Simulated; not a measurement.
# Bands of LaTe$_{2}$

```xyz
6
Lattice="4.5560 0.0000 0.0000 0.0000 4.5560 0.0000 0.0000 0.0000 9.1760" Properties=species:S:1:pos:R:3 pbc="T T T"
La    2.2780    0.0000    2.5234
La    0.0000    2.2780    6.6526
Te    0.0000    0.0000    0.0000
Te    2.2780    2.2780    0.0000
Te    2.2780    0.0000    5.8543
Te    0.0000    2.2780    3.3217
```

Atoms are numbered in the order listed.

The cell is COD entry 9008337, as deposited and not checked against the literature; nothing was relaxed.

Spin–orbit coupling is left out, though it moves levels of the heavy atoms by tenths of an eV or more.

These are results of DFT, PBE, all-electron LAPW, scalar-relativistic, not measurements.

Settings: a Γ-centred 6×6×3 k mesh, Fermi–Dirac smearing of 0.05 eV, basis error target 1 meV/atom, no spin polarisation.

Points in fractions of the reciprocal vectors of this cell: Γ (0, 0, 0), X (0, 0.5, 0), M (0.5, 0.5, 0), Z (0, 0, 0.5), R (0, 0.5, 0.5), A (0.5, 0.5, 0.5). The path joins them by straight lines in the order Γ–X–M–Γ–Z–R–A–Z–X; legs that retrace an earlier one aren't tabulated. Energies are in eV from the Fermi level.

(1) Metal or insulator at this level of theory?

(2) Tabulate bands 75 to 80, counted from the lowest band of the run, along the path.

Results:

(1) No gap opens: metallic or semimetallic.

(2) 
```tsv
k (1/Å)	point	band 75	band 76	band 77	band 78	band 79	band 80
0.00	Γ	-1.24	-0.40	-0.22	0.67	0.67	1.03
0.17		-1.50	-0.45	0.11	0.32	0.40	1.08
0.34		-1.80	-0.71	-0.54	-0.33	0.77	1.10
0.52		-1.96	-1.50	-1.29	-1.20	1.22	1.27
0.69	X	-2.23	-2.23	-1.73	-1.73	1.35	1.35
0.86		-1.69	-1.69	-0.95	-0.95	1.36	1.36
1.03		-1.72	-1.72	0.42	0.42	1.27	1.27
1.21		-1.79	-1.79	1.20	1.20	1.33	1.33
1.38	M	-1.73	-1.73	1.29	1.29	1.43	1.43
1.62		-1.80	-1.68	0.63	1.23	1.32	1.38
1.87		-1.56	-1.47	-1.13	1.15	1.17	1.37
2.11		-1.22	-0.60	-0.53	0.35	0.79	1.13
2.35	Γ	-1.24	-0.40	-0.22	0.67	0.67	1.03
2.44		-1.22	-0.57	-0.17	0.68	0.68	1.07
2.53		-1.20	-0.96	-0.04	0.70	0.70	1.03
2.61		-1.17	-1.17	0.12	0.73	0.73	0.86
2.70	Z	-1.16	-1.16	0.22	0.74	0.74	0.76
2.87		-1.45	-1.42	0.38	0.40	0.50	0.74
3.04		-1.78	-1.39	-0.47	-0.21	0.80	0.99
3.21		-1.80	-1.48	-1.41	-0.64	1.14	1.31
3.39	R	-2.12	-2.12	-1.03	-1.03	1.34	1.34
3.56		-1.61	-1.61	-0.69	-0.69	1.33	1.33
3.73		-1.71	-1.71	0.41	0.41	1.32	1.32
3.90		-1.94	-1.94	1.22	1.22	1.37	1.37
4.08	A	-1.84	-1.84	1.38	1.38	1.40	1.40
4.32		-1.84	-1.82	0.64	1.28	1.30	1.41
4.56		-1.82	-1.55	-1.48	1.10	1.26	1.35
4.81		-1.60	-1.44	-0.49	0.75	0.79	0.94
5.05	Z	-1.16	-1.16	0.22	0.74	0.74	0.76
5.24		-1.44	-1.24	0.37	0.39	0.42	0.83
5.44		-1.97	-1.07	-0.50	-0.20	0.82	1.00
5.63		-1.97	-1.50	-1.49	-0.97	1.21	1.26
5.82	X	-2.23	-2.23	-1.73	-1.73	1.35	1.35
```

Time and hardware: the run behind this (6 atoms in its input) took 72 s of wall time on 2 threads (processor not recorded). The program was a development build.
